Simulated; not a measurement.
IrB: how the free axis answers a strain

IrB, P-6m2, a = 3.047 Å, c = 2.713 Å. The structure is a Materials Project entry; whether it is the stable form wasn't checked. The program: PBE, PAW, 420 eV, Γ-centred 15×15×16 mesh on 2 atoms, Gaussian smearing 0.10 eV; no spin polarisation. Series: uniaxial strain along c, with a, b and atoms relaxed; x is the strain in per cent. y is the change of a in per cent of 3.046 Å.

| x (%) | y (%) |
| --- | --- |
| -4.5 | ? |
| -3.0 | 0.85 |
| -1.5 | 0.42 |
| 0.0 | 0.00 |
| 1.5 | -0.41 |
| 3.0 | -0.85 |
| 4.5 | -1.32 |

Fit y = c1 x + c2 x² to the other rows, say what c1 measures, and predict the missing y.

Least squares on the rows shown. y = −0.2845 x − 0.001343 x². So −c1 = 0.284 is Poisson's ratio for this pair of axes. At x = -4.5 the fit asked for gives 1.25 %. The run gave 1.31 %, so the fit is 0.06 % too low, 2.3 % of the span of the series, against an rms of 0.01 % on the fitted rows. The row lies outside the fitted range. With a term in x³ added, a fit to the same known rows predicts 1.33 %, so most of the miss is curvature that the known rows already hold.

Spin–orbit coupling is left out, which can shift energies with elements as heavy as these.

Wall time of the runs with 2 atoms in the input, where recorded: PBE single point, 9.9 s; PBE cell relaxation (6 runs), 65 to 70 s each. They ran on one thread (processor not recorded). Each time covers all that its run computed. The program was a development build.
